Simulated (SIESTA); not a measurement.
Wanted: an ASE script for a SIESTA 5.4.2 run.

```
Task                : band structure
Functional          : PBE
Potentials or basis : PseudoDojo 0.4 standard (PBE files)
Basis               : DZP (energy shift 0.003 Ry; two zetas on semicore shells)
Grid cutoff         : 800 Ry
Energy shift        : 0.003 Ry
k mesh              : 7 × 7 × 6
Occupations         : fermi-dirac, width 0.05 eV
Spin                : no spin polarisation
```

The structure of PbO (Litharge) lies in PbO.xyz:

```xyz
4
Lattice="3.9900000000 0.0000000000 0.0000000000 0.0000000000 3.9900000000 0.0000000000 0.0000000000 0.0000000000 5.2104000000" Properties=species:S:1:pos:R:3 pbc="T T T"
Pb     1.9950000000      0.0000000000      3.9599040000
Pb     0.0000000000      1.9950000000      1.2504960000
O      1.9950000000      1.9950000000      0.0000000000
O      0.0000000000      0.0000000000      0.0000000000
```

The cell isn't the ideal one: cell strained along z.

One way to write it, as run:

run.py

```python
from ase.io import read
from ase.calculators.siesta import Siesta
from ase.units import Ry, GPa

atoms = read("PbO.xyz")

fdf = {
    'SCFMustConverge': False,
    'OccupationFunction': 'FD',
    'ElectronicTemperature': '0.05 eV',
    'MaxSCFIterations': '120',
    'SCF.Mixer.Method': 'Pulay',
    'SCF.Mixer.Weight': '0.25',
    'SCF.Mixer.History': '8',
    'SCF.DM.Tolerance': '5.0e-05',
    'SCF.H.Tolerance': '1.0e-03 eV',
    'WriteForces': 'true',
    'Charge.Mulliken': 'end',
    'BandLinesScale': 'ReciprocalLatticeVectors',
    'BandLines': ['  1    0.000000   0.000000   0.000000  \\Gamma', '  9    0.000000   0.500000   0.000000  X', '  9    0.500000   0.500000   0.000000  M', ' 12    0.000000   0.000000   0.000000  \\Gamma', '  7    0.000000   0.000000   0.500000  Z', '  9    0.000000   0.500000   0.500000  R', '  9    0.500000   0.500000   0.500000  A', ' 12    0.000000   0.000000   0.500000  Z', '  1    0.000000   0.500000   0.000000  X', '  7    0.000000   0.500000   0.500000  R', '  1    0.500000   0.500000   0.000000  M', '  7    0.500000   0.500000   0.500000  A'],
    'PAO.Basis': ['Pb.1 4', 'n=6 0 2', '  6.167 0.000', 'n=6 1 2', '  8.915 0.000', 'n=5 2 2', '  4.155 0.000', 'n=6 2 1', '  8.915'],
}
calc = Siesta(
    label="PbO",
    command="siesta < PREFIX.fdf > PREFIX.out",
    pseudo_path="pseudos",
    pseudo_qualifier="",
    xc=('GGA', 'PBE'),
    basis_set="DZP",
    mesh_cutoff=800 * Ry,
    energy_shift=0.003 * Ry,
    kpts=[7, 7, 6],
    spin="non-polarized",
    fdf_arguments=fdf,
)
atoms.calc = calc

print(f"energy = {atoms.get_potential_energy():.6f} eV")
free = atoms.get_potential_energy(force_consistent=True)
print(f"free energy = {free:.6f} eV")
print("forces (eV/A):")
print(atoms.get_forces(apply_constraint=False).round(6))
print("stress (GPa, Voigt order, tension positive):", (atoms.get_stress() / GPa).round(4))
```

Potentials or basis: PseudoDojo 0.4 standard (PBE files), DZP (energy shift 0.003 Ry; two zetas on semicore shells).

The run is started by

```console
$ python run.py
```

It gave:

The pressure is 2.4 GPa. The largest force is 0.283 eV/Å, the band gap on the k mesh is 1.32 eV, indirect (least direct gap 2.08 eV) and the band gap along the path is 1.06 eV, indirect (least direct gap 1.79 eV).

Caveat: spin-orbit coupling is left out, which as a rule narrows the gap of such compounds by several tenths of an eV; the mesh misses the band edges, which the band path finds closer together; the basis of atomic orbitals isn't converged, which shifts pressures, moduli and gaps.

Wall time 74 s on 1 thread of Intel(R) Xeon(R) 6975P-C (Granite Rapids), with other jobs on the host, peak memory 0.54 GiB.
